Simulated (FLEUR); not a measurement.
# Si (P6/mmm) in FLEUR: convergence with k mesh

Aim: find how far k mesh must go before the results for Si settle, at PBE. This setting moves, with any that are tied to it; all else stays.

Program: FLEUR MaX-R8.1 (later development tree). These are calculated values, not measurements. Logs are shortened: lines on timing, memory, paths and dates and some standing lists are left out, and cuts for length are marked.

## Step 1: Starting point

The structure is hexagonal, space group P6/mmm (No. 191). Conventional cell: a = 2.621 Å, b = 2.621 Å, c = 2.466 Å, α = 90.00°, β = 90.00°, γ = 120.00°. Around Si (site symmetry 6/mmm) lie 8 Si at 2.47 to 2.62 Å.

This isn't the form of Si at room conditions, which is diamond.

## Step 2: With k mesh 3 × 3 × 3

File inp.xml:

```xml
<?xml version="1.0" encoding="UTF-8" standalone="no"?>
<fleurInput fleurInputVersion="0.39">
   <comment>
      Si                                                                                                  
   </comment>
   <calculationSetup>
      <cutoffs Kmax="4.54" Gmax="14.1" GmaxXC="14.1" numbands="0"/>
      <scfLoop itmax="60" minDistance="0.00001" maxIterBroyd="15" imix="Anderson" alpha="0.05" precondParam="0.0" spinf="2.0" sdNocoIR="T"/>
      <coreElectrons ctail="T" frcor="F" kcrel="0" coretail_lmax="0"/>
      <xcFunctional name="pbe" relativisticCorrections="F"/>
      <magnetism jspins="1"/>
      <soc l_soc="F" theta="0.0" phi="0.0" spav="F"/>
      <expertModes spex="0" secvar="F"/>
      <geometryOptimization l_f="T" forcealpha="1.0" forcemix="BFGS" epsdisp="0.0005" epsforce="0.0002"/>
      <ldaU l_linMix="F" mixParam="0.05" spinf="1.0"/>
   </calculationSetup>
   <cell>
      <bzIntegration valenceElectrons="12.0" mode="hist" fermiSmearingEnergy="0.00183747">
         <kPointListSelection listName="default-1"/>
         <!-- k-points included here -->
         <xi:include xmlns:xi="http://www.w3.org/2001/XInclude" href="kpts.xml"> </xi:include>
      </bzIntegration>
      <!-- symmetry operations included here -->
      <xi:include xmlns:xi="http://www.w3.org/2001/XInclude" href="sym.xml"> </xi:include>
      <bulkLattice scale="1.0">
         <bravaisMatrix>
            <row-1>    4.9521082179493519     0.0000000000000000     0.0000000000000000</row-1>
            <row-2>   -2.4760541090691621     4.2886515190183623     0.0000000000000000</row-2>
            <row-3>    0.0000000000000000     0.0000000000000000     4.6607343233048963</row-3>
         </bravaisMatrix>
      </bulkLattice>
   </cell>
   <atomSpecies>
      <species name="Silicon (Si)" element="Si" atomicNumber="14">
         <mtSphere radius="2.16" gridPoints="715" logIncrement="0.016"/>
         <atomicCutoffs lmax="9" lnonsphr="9"/>
         <electronConfig flipSpins="F">
            <coreConfig>(1s1/2)</coreConfig>
            <valenceConfig>(2s1/2) (2p1/2) (2p3/2) (3s1/2) (3p1/2) (3p3/2)</valenceConfig>
            <stateOccupation state="(3p1/2)" spinUp="0.333333" spinDown="0.333333"/>
            <stateOccupation state="(3p3/2)" spinUp="0.666667" spinDown="0.666667"/>
         </electronConfig>
         <energyParameters s="3" p="3" d="3" f="4"/>
         <lo type="SCLO" l="0" n="2" eDeriv="0"/>
         <lo type="SCLO" l="1" n="2" eDeriv="0"/>
         <lo type="SCLO" l="2" n="3" eDeriv="2"/>
         <lo type="SCLO" l="3" n="4" eDeriv="2"/>
      </species>
   </atomSpecies>
   <atomGroups>
      <atomGroup species="Silicon (Si)">
         <relPos label="                   1">.0000000000 .0000000000 .0000000000</relPos>
         <force calculate="T" relaxXYZ="TTT"/>
      </atomGroup>
   </atomGroups>
   <output dos="F" band="F" slice="F">
      <checks vchk="F" cdinf="F"/>
      <bandDOS minEnergy="-.5*Htr" maxEnergy="0.5*Htr" sigma="0.015" storeEVData="T"/>
      <vacuumDOS vacdos="F" integ="F" star="F" nstars="0" locx1="0.0" locy1="0.0" locx2="0.0" locy2="0.0" nstm="0" tworkf="0.0"/>
      <unfoldingBand unfoldBand="F" supercellX="1" supercellY="1" supercellZ="1"/>
      <plotting iplot="0" polar="F">
         <plot TwoD="T" vec1="  1.0  0.0  0.0" vec2="  0.0  1.0  0.0" vec3="  0.0  0.0  1.0" zero="  0.0  0.0  0.0" file="plot"/>
      </plotting>
      <chargeDensitySlicing numkpt="0" minEigenval="0.0" maxEigenval="0.0" nnne="0" pallst="F"/>
      <specialOutput eonly="F"/>
      <moessbauerParams electricFieldGradient="T" isomerShift="T" coreHyperfine="T" valenceHyperfine="T"/>
      <magneticCircularDichroism mcd="F" energyLo="-10.0" energyUp="0.0"/>
   </output>
  <!-- We include the file relax.xml here to enable relaxations (see documentation) -->
  <xi:include xmlns:xi="http://www.w3.org/2001/XInclude" href="relax.xml"> <xi:fallback/> </xi:include>
</fleurInput>
```

File crystal.txt:

```
Si
&input cartesian=F /
2.6205428149  0.0000000000  0.0000000000
-1.3102714075  2.2694566494  0.0000000000
0.0000000000  0.0000000000  2.4663543900
1.8897261246
1.0 1.0 1.0

1
14 0.0000000000  0.0000000000  0.0000000000

&kpt div1=3 div2=3 div3=3 gamma=T /
```

Potentials or basis: all-electron, FLAPW.

Command:

```sh
> inpgen -f crystal.txt -profile fastHighL
> # inp.xml edited to the form shown
> fleur_MPI
```

What it wrote:

```text
Welcome to FLEUR        (www.flapw.de)
      MaX-Release 8.1          (www.max-centre.eu)

 ========== k-point set info ==========
 Selected k-point list: default-1
 k-point list type: mesh
 3 x 3 x 3
 Number of k points: 6

 ------------Calculation Setup---------------------------
 Number of MPI-tasks      :            1
 Number of PE/node        :            1
 Number of OMP-threads    :            1
 Most efficient MPI parallelization for:
           1           2           3           6
 Additional eigenvalue parallelization possible
 Number of basis functions:          197
 Approximate size of matrices (H+S) per k-point:         0.001 GB
 --------------------------------------------------------
 Iteration:     1   Distance:       4.93020109 me/bohr^3
 Iteration:     2   Distance:       4.67153391 me/bohr^3
 Iteration:     3   Distance:       1.04807028 me/bohr^3
 Iteration:     4   Distance:       0.23650937 me/bohr^3
 Iteration:     5   Distance:       0.06301962 me/bohr^3
 Iteration:     6   Distance:       0.00723545 me/bohr^3
 Iteration:     7   Distance:       0.00570329 me/bohr^3
 Iteration:     8   Distance:       0.00076676 me/bohr^3
 Iteration:     9   Distance:       0.00014471 me/bohr^3
 Iteration:    10   Distance:       0.00006897 me/bohr^3
 Iteration:    11   Distance:       0.00000408 me/bohr^3

 ********************************************************************
 Run finished successfully
 Stop message:
   Structural relaxation: Done
 ********************************************************************
```

out.xml (last iteration):

```text
<iteration numberForCurrentRun="   12" overallNumber="   12">
         <energyParameters units="Htr">
            <atomicEP atomType="1" spin="1" branch="3s" branchLowest="-4.58" branchHighest="1.18" value="0.0108935761"/>
            <atomicEP atomType="1" spin="1" branch="3p" branchLowest="-2.96" branchHighest="1.65" value="0.1964451297"/>
            <atomicEP atomType="1" spin="1" branch="3d" branchLowest="-9.99" branchHighest="2.06" value="0.3912814849"/>
            <atomicEP atomType="1" spin="1" branch="4f" branchLowest="-9.99" branchHighest="4.20" value="0.5592800533"/>
            <loAtomicEP atomType="1" spin="1" branch="2s" branchLowest="-65.08" branchHighest="-4.58" value="-4.5797495468"/>
            <loAtomicEP atomType="1" spin="1" branch="2p" branchLowest="-9.99" branchHighest="-2.96" value="-2.9645696473"/>
            <loAtomicEP atomType="1" spin="1" branch="3d" branchLowest="-9.99" branchHighest="2.06" value="0.3912809559"/>
            <loAtomicEP atomType="1" spin="1" branch="4f" branchLowest="-9.99" branchHighest="4.20" value="0.5592830365"/>
         </energyParameters>
         <eigenvalues>
            <eigenvaluesAt spin="1" ikpt="1" k_x="0.00000000" k_y="0.00000000" k_z="0.00000000">
                      -4.5798211441       -2.9645616870       -2.9645616870       -2.9637537867       -0.1566514964
                       0.6378738324        0.6569370104        0.7448383201        0.7448383201        0.8145270082
            </eigenvaluesAt>
            <eigenvaluesAt spin="1" ikpt="2" k_x="0.00000000" k_y="0.00000000" k_z="0.33333333">
                      -4.5797694573       -2.9645280470       -2.9645280470       -2.9642133842       -0.0626517301
                       0.2266006638        0.8185145831        0.8185145831        0.8812189737        0.8812189738
            </eigenvaluesAt>
            <eigenvaluesAt spin="1" ikpt="3" k_x="0.00000000" k_y="0.33333333" k_z="0.00000000">
                      -4.5797810297       -2.9648661766       -2.9646422399       -2.9637254064       -0.0430633956
                       0.2880633020        0.5773974782        0.6221928054        0.7517643520        0.8881015307
            </eigenvaluesAt>
            <eigenvaluesAt spin="1" ikpt="4" k_x="0.00000000" k_y="0.33333333" k_z="0.33333333">
                      -4.5797294604       -2.9648295253       -2.9646074420       -2.9641810745        0.0495925620
                       0.3120465803        0.4053449503        0.6542050827        0.6545724302        0.7936976560
            </eigenvaluesAt>
         </eigenvalues>
         <bandgap value="2.5387779834" units="eV"/>
         <sumValenceSingleParticleEnergies value="-26.3022385917" units="Htr"/>
         <FermiEnergy value="0.3120465803" units="Htr"/>
         <valenceDensity>
            <mtCharges spin="1">
               <mtCharge atomType="1" total="10.1291616" s="2.9065392" p="7.0665028" d="0.1446870" f="0.0102037"/>
            </mtCharges>
            <spinDependentCharge spin="1" total="12.0000000" interstitial="1.8708384" mtSpheres="10.1291616"/>
            <totalCharge value="12.0000000000"/>
         </valenceDensity>
         <coreStates atomType="     1" atomicNumber=" 14" spin="1" kinEnergy="    185.6383727571" eigValSum="   -130.1590159049" lostElectrons=" 0.000000">
            <state n="1" l="0" j="0.5" energy="-65.0795079525" weight="1.0000000000"/>
         </coreStates>
         <allElectronCharges>
            <spinDependentCharge spin="1" total="14.0000000" interstitial="1.8708384" mtSpheres="12.1291616"/>
            <totalCharge value="14.0000000001"/>
         </allElectronCharges>
         <moessbauerParams unitsHFF="kG" unitsIS="e/bohr^3" unitsEFG="Htr/bohr^2">
            <coreIsomerShift atomType="1" isTotal="1776.20421">
               <shell n="1" l="0" isomerShift="1776.20421"/>
            </coreIsomerShift>
            <isomerShift atomType="1" nucleusRadius="0.0000718" averageDensity="1909.58312"/>
            <electricFieldGradient atomType="1" VXX="-0.01093" VYY="-0.01093" VZZ="0.02186" asymParam="0.00000">
            </electricFieldGradient>
         </moessbauerParams>
         <totalEnergy                                    value="     -290.0077098066" units="Htr">
            <sumOfEigenvalues                            value="     -156.4612544966">
               <coreElectrons value="-130.1590159049"/>
               <valenceElectrons value="-26.3022385917"/>
            </sumOfEigenvalues>
            <densityCoulombPotentialIntegral value="-420.2671747193"/>
            <densityEffectivePotentialIntegral value="-447.2555827021"/>
            <chargeDenXCDenIntegral value="-20.8957683754"/>
            <FockExchangeEnergyValence value="0.0000000000"/>
            <FockExchangeEnergyCore value="0.0000000000"/>
            <atomTypeDependentContributions atomType="1">
               <electronNucleiInteractionDifferentMTs value="342.0721168520"/>
               <MadelungTerm value="-7.7005654251"/>
            </atomTypeDependentContributions>
            <tkbTimesEntropy value="0.0000000000"/>
            <freeEnergy value="-290.0077098066"/>
            <extrapolationTo0K value="-290.0077098066"/>
         </totalEnergy>
         <totalForcesOnRepresentativeAtoms units="Htr/bohr">
            <forceTotal atomType="1" x="0.000000" y="0.000000" z="0.000000" F_x="0.00000000" F_y="0.00000000" F_z="0.00000000"/>
         </totalForcesOnRepresentativeAtoms>
      </iteration>
```

Wall time 4 s (1 thread of Arm Neoverse V2, shared host); peak memory 0.05 GiB.

Results:

```
Free energy                                           : -7891.5118 eV
Valence electrons inside the program's atomic spheres : Si 10.13 (radii Si 2.16 bohr)
```

## Step 3: With k mesh 5 × 5 × 4

inp.xml is that of step 2.

Edit crystal.txt of step 2 so:

```diff
@@ -11,2 +11,2 @@
 
-&kpt div1=3 div2=3 div3=3 gamma=T /
+&kpt div1=5 div2=5 div3=4 gamma=T /
```

Potentials or basis: all-electron, FLAPW.

Command:

```sh
> inpgen -f crystal.txt -profile fastHighL
> # inp.xml edited to the form shown
> fleur_MPI
```

It took 5.6 s on 1 thread of Arm Neoverse V2, shared host; peak memory 0.05 GiB.

What came out:

- Free energy: -7891.6751 eV
- Band gap on the k mesh: none (metal or under the smearing width)
- Valence electrons inside the program's atomic spheres: Si 10.15 (radii Si 2.16 bohr)

## Step 4: With k mesh 7 × 7 × 6

inp.xml is that of step 3.

Edit crystal.txt of step 3 so:

```diff
@@ -11,2 +11,2 @@
 
-&kpt div1=5 div2=5 div3=4 gamma=T /
+&kpt div1=7 div2=7 div3=6 gamma=T /
```

Command:

```sh
> inpgen -f crystal.txt -profile fastHighL
> # inp.xml edited to the form shown
> fleur_MPI
```

Run time: 8.8 s. Hardware: 1 thread of Arm Neoverse V2, shared host; peak memory 0.05 GiB.

Results:

* Free energy: -7892.0541 eV
* Band gap on the k mesh: none (metal or under the smearing width)
* Valence electrons inside the program's atomic spheres: Si 10.14 (radii Si 2.16 bohr)

## Step 5: With k mesh 8 × 8 × 8

inp.xml is that of step 4.

Edit crystal.txt of step 4 so:

```diff
@@ -11,2 +11,2 @@
 
-&kpt div1=7 div2=7 div3=6 gamma=T /
+&kpt div1=8 div2=8 div3=8 gamma=T /
```

Command:

```sh
> inpgen -f crystal.txt -profile fastHighL
> # inp.xml edited to the form shown
> fleur_MPI
```

Wall time 12 s (1 thread of Arm Neoverse V2, shared host); peak memory 0.05 GiB.

Results:

- Free energy: -7891.9643 eV
- Band gap on the k mesh: none (metal or under the smearing width)
- Valence electrons inside the program's atomic spheres: Si 10.14 (radii Si 2.16 bohr)

## Step 6: With k mesh 10 × 10 × 9

inp.xml is that of step 5.

Edit crystal.txt of step 5 so:

```diff
@@ -11,2 +11,2 @@
 
-&kpt div1=8 div2=8 div3=8 gamma=T /
+&kpt div1=10 div2=10 div3=9 gamma=T /
```

Potentials or basis: all-electron, FLAPW.

Command:

```sh
> inpgen -f crystal.txt -profile fastHighL
> # inp.xml edited to the form shown
> fleur_MPI
```

Wall time 16 s (1 thread of Arm Neoverse V2, shared host); peak memory 0.05 GiB.

Results:

```yaml
Free_energy: -7891.9522 eV
Band_gap_on_the_k_mesh: none (metal or under the smearing width)
Valence_electrons_inside_the_program's_atomic_spheres: Si 10.14 (radii Si 2.16 bohr)
```

## Step 7: With k mesh 12 × 12 × 11

inp.xml is that of step 6.

Edit crystal.txt of step 6 so:

```diff
@@ -11,2 +11,2 @@
 
-&kpt div1=10 div2=10 div3=9 gamma=T /
+&kpt div1=12 div2=12 div3=11 gamma=T /
```

Command:

```sh
> inpgen -f crystal.txt -profile fastHighL
> # inp.xml edited to the form shown
> fleur_MPI
```

It took 24 s on 1 thread of Arm Neoverse V2, shared host; peak memory 0.05 GiB.

Results:

```yaml
Free_energy: -7891.9705 eV
Band_gap_on_the_k_mesh: none (metal or under the smearing width)
Valence_electrons_inside_the_program's_atomic_spheres: Si 10.14 (radii Si 2.16 bohr)
```

## Step 8: With k mesh 15 × 15 × 14

inp.xml is that of step 7.

Edit crystal.txt of step 7 so:

```diff
@@ -11,2 +11,2 @@
 
-&kpt div1=12 div2=12 div3=11 gamma=T /
+&kpt div1=15 div2=15 div3=14 gamma=T /
```

Command:

```sh
> inpgen -f crystal.txt -profile fastHighL
> # inp.xml edited to the form shown
> fleur_MPI
```

It took 44 s on 1 thread of Arm Neoverse V2, shared host; peak memory 0.06 GiB.

What came out:

```yaml
Free_energy: -7891.9680 eV
Band_gap_on_the_k_mesh: none (metal or under the smearing width)
Valence_electrons_inside_the_program's_atomic_spheres: Si 10.14 (radii Si 2.16 bohr)
```

## Step 9: With k mesh 18 × 18 × 16

inp.xml is that of step 8.

Edit crystal.txt of step 8 so:

```diff
@@ -11,2 +11,2 @@
 
-&kpt div1=15 div2=15 div3=14 gamma=T /
+&kpt div1=18 div2=18 div3=16 gamma=T /
```

Potentials or basis: all-electron, FLAPW.

Command:

```sh
> inpgen -f crystal.txt -profile fastHighL
> # inp.xml edited to the form shown
> fleur_MPI
```

Wall time 65 s (1 thread of Arm Neoverse V2, shared host); peak memory 0.06 GiB.

Results:

```
Free energy                                           : -7891.9640 eV
Band gap on the k mesh                                : none (metal or under the smearing width)
Valence electrons inside the program's atomic spheres : Si 10.14 (radii Si 2.16 bohr)
```

## Step 10: The series at a glance

| k mesh | energy less the tightest run, at zero smearing (meV/atom) | SCF cycles | CPU time (s) | peak memory (GiB) |
| --- | --- | --- | --- | --- |
| 3 × 3 × 3 | 450.35 | 12 | 4 | 0.05 |
| 5 × 5 × 4 | 294.20 | 12 | 5.6 | 0.05 |
| 7 × 7 × 6 | -90.81 | 12 | 8.8 | 0.05 |
| 8 × 8 × 8 | 0.78 | 12 | 12 | 0.05 |
| 10 × 10 × 9 | 11.54 | 12 | 16 | 0.05 |
| 12 × 12 × 11 | -6.75 | 12 | 24 | 0.05 |
| 15 × 15 × 14 | -4.50 | 12 | 44 | 0.06 |
| 18 × 18 × 16 | 0.00 | 12 | 65 | 0.06 |

Not settled before the last step: the energy (to 1 meV/atom). Meshes of other sizes hit other points, so gaps and Fermi surfaces needn't settle smoothly. The tightest run that finished is the yardstick and may itself not be fully converged.
